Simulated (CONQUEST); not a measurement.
KBr under changes of volume

One of the cells (35.937 Å³/atom); the others are scaled copies at fixed shape and fractional positions:

```
Br K
1.0
     4.66690    0.00000    0.00000
     0.00000    4.66690    0.00000
     0.00000    0.00000    6.60000
Br K
2 2
Direct
  0.00000 0.00000 0.50000
  0.50000 0.50000 0.00000
  0.00000 0.00000 0.00000
  0.50000 0.50000 0.50000
```

* Program: CONQUEST 1.3
* Functional: PBEsol
* Potentials or basis: PseudoDojo NC PBEsol, DZP, grid of 48 × 48 × 64 points
* k mesh: 6 × 6 × 4
* Occupations: fermi-dirac, width 0.05 eV
* Spin: no spin polarisation

| volume (Å³/atom) | energy over the lowest point (meV/atom) | pressure (GPa) | gap on the mesh (eV) |
| --- | --- | --- | --- |
| 33.781 | ? | ? | ? |
| 34.500 | 0.61 | 0.3 | 4.51 |
| 35.218 | 0.00 | 0.0 | 4.45 |
| 35.937 | 0.57 | -0.3 | 4.39 |
| 36.656 | 2.85 | -0.8 | 4.33 |
| 37.374 | 6.88 | -1.0 | 4.28 |
| 38.093 | 11.41 | -1.0 | 4.23 |

Q: What does the run at 33.781 Å³/atom give?

A: Energy over the lowest point 2.38 meV/atom; pressure 0.6 GPa; gap on the mesh 4.57 eV.

Worked out: A Birch-Murnaghan fit of order 3 (a polynomial in V^(-2/3)) to the other rows has its minimum at 35.20 Å³/atom with B0 = V·E''(V) = 18.4 GPa and B' = 4.9. It gives 3.39 meV/atom at 33.781 Å³/atom, against the run's 2.38, and -dE/dV = 0.8 GPa, against 0.6. A straight line through the other rows of the gap, of slope -2.84 eV per unit of ln V, extrapolates to 4.57 eV, against the run's 4.57.

Energies are extrapolated to zero smearing.

Caveats: the basis of atomic orbitals isn't converged, which shifts pressures, moduli and gaps; the run breaks the cell's symmetry a little (some runs).

A mesh can miss the band edges. Spin-orbit coupling on Br is left out.

Time and hardware: 7 timed runs behind this (PBEsol equation of state) took 94 s to 1.9 min of wall time each (median 97 s), on one thread of AMD EPYC 7R43 (Zen 3). Launch command: `OMP_NUM_THREADS=1 Conquest`. The hosts were shared with other jobs.
